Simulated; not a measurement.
MnS:

```
Mn S
1.0
     0.00000    2.60450    2.60450
     2.60450    0.00000    2.60450
     2.60450    2.60450    0.00000
Mn S
1 1
Direct
  0.00000 0.00000 0.00000
  0.50000 0.50000 0.50000
```

- Program: an electronic-structure code
- Task: relaxation of cell and atoms
- Functional: PBEsol
- Potentials or basis: built-in PAW
- Cutoff: 420 eV (not typed: the program's choice for these potentials)
- k mesh: 9 × 9 × 9
- Occupations: fermi-dirac, width 0.05 eV
- Spin: collinear spin, ferromagnetic start
- Starting moments: [4.0, 0.0] μB

At the start: volume 17.67 Å³/atom.

Problem. Where does the relaxation end?

Solution. It ends after 4 steps and the volume is 14.85 Å³/atom (-16.0 %); space group Fm-3m (No. 225, to 0.05 Å); moment 3.98 μB per cell.

Step by step:
```
step  energy change (eV)  largest force (eV/Å)  volume (Å³)
   1              0.0000                0.0000        35.33
   2             -0.0988                0.0000        32.54
   3             -0.1399                0.0000        29.69
   4             -0.1388                0.0000        29.69
```

Final structure:
```
CELL_PARAMETERS angstrom
0.00000 2.45774 2.45774
2.45774 0.00000 2.45774
2.45774 2.45774 0.00000
ATOMIC_POSITIONS crystal
Mn 0.00000 0.00000 0.00000
S 0.50000 0.50000 0.50000
```

Caveat: the volume moved by over 15 %; the plane-wave basis is chosen anew once the cell has moved, so the energies of steps on either side of that aren't comparable; the volume moved by -16 % from the deposited cell, more than functionals usually miss; a cell with one magnetic atom can't hold antiferromagnetic order, which such compounds often take; the PAW data sets come from PBE, with cores solved anew for the run's functional, which leaves a small shift of forces and pressure.

Timing: the PBEsol cell relaxation behind this (2 atoms in its input) needed 6.5 s on 2 threads of Arm Neoverse V1, with a peak memory of 0.32 GiB. Command: `dft run input.yaml --threads 2 --pin off --max-ram 5632MiB --backend cpu --events-out ev --progress --plain --runs-dir out`. The host was shared, so the time is rough. The program was a development build.
